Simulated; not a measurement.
# HfRh3: computed properties

All numbers below come from DFT PBEsol, scalar-relativistic, plane waves, PAW.

Settings: cutoff 420 eV, Γ-centred mesh 12×12×12 on the computed 4-atom cell, Gaussian smearing of 0.10 eV; no spin polarisation.

The structure is relaxed at this level of theory with its symmetry kept. Whether it is the stable form of this composition wasn't checked.

```
Hf Rh
1.0
     3.89465    0.00000    0.00000
     0.00000    3.89465    0.00000
     0.00000    0.00000    3.89465
Hf Rh
1 3
Cartesian
  0.0000 0.0000 0.0000
  0.0000 1.9473 1.9473
  1.9473 0.0000 1.9473
  1.9473 1.9473 0.0000
```

| Property | Result |
| --- | --- |
| Space group | Pm-3m (No. 221) |
| Volume per atom | 14.77 Å³ |
| Formation energy from the elements' standard states (uncorrected) | -0.732 eV/atom |
| Kohn–Sham band gap | none (metal) |
| Density of states at the Fermi level | 3.81 states/eV per cell |
| Löwdin character within 0.5 eV of the Fermi level | Rh 4d 74 %, Hf 5d 12 % |
| Bulk modulus | 246 GPa |
| Its pressure derivative | 4.7 |
| Bader charges (e) | Hf (1 in the cell) 1.65, Rh (3 in the cell) -0.55 |

Spin-orbit coupling is left out, which matters for the bands of heavy elements.

Timing: 8 of the runs behind this took 2 to 58 s of wall time each (median 11 s), on 1 to 4 threads of Arm Neoverse V2 (where recorded). Of these: PBEsol single point (5 runs), 9.2 to 52 s each on one thread; PBEsol cell relaxation, 58 s on one thread. This isn't a like-for-like benchmark. Some hosts were shared with other jobs. The program was a development build.
